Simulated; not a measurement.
**¹⁸¹Ta fingerprints of the forms of Ba4Ta2O9**

Method: Kohn–Sham DFT, r2SCAN, plane waves and PAW, scalar-relativistic, 500 eV cutoff. Q(¹⁸¹Ta) = 3170 mb, I = 7/2. The cells come from the COD and the Materials Project (computed, not necessarily observed phases), with the atoms as given or relaxed (PBE, cell held). Calculated pressures reach 4 GPa in size and forces 0.5 eV/Å in them. Spin–orbit coupling is left out, which moves gradients at and beside heavy atoms (Ba, Ta) by some per cent and at some sites by far more.

Task: Rank the structures by their largest ¹⁸¹Ta |C_Q|, smallest first.
A. P6_3/m, 30 atoms in the cell run; Ta site: 6 O at 1.91–2.16 Å
B. P-3c1, 30 atoms in the cell run; Ta site: 6 O at 1.95–2.14 Å

Result: B (568 MHz), A (1358 MHz).

Two timed runs behind this (inputs of 30 atoms) needed 2 min of wall time each, on one thread of Arm Neoverse V2 or Intel Xeon Platinum 8259CL (Skylake/Cascade Lake). The hosts were shared, so the times are rough. The program was a development build.
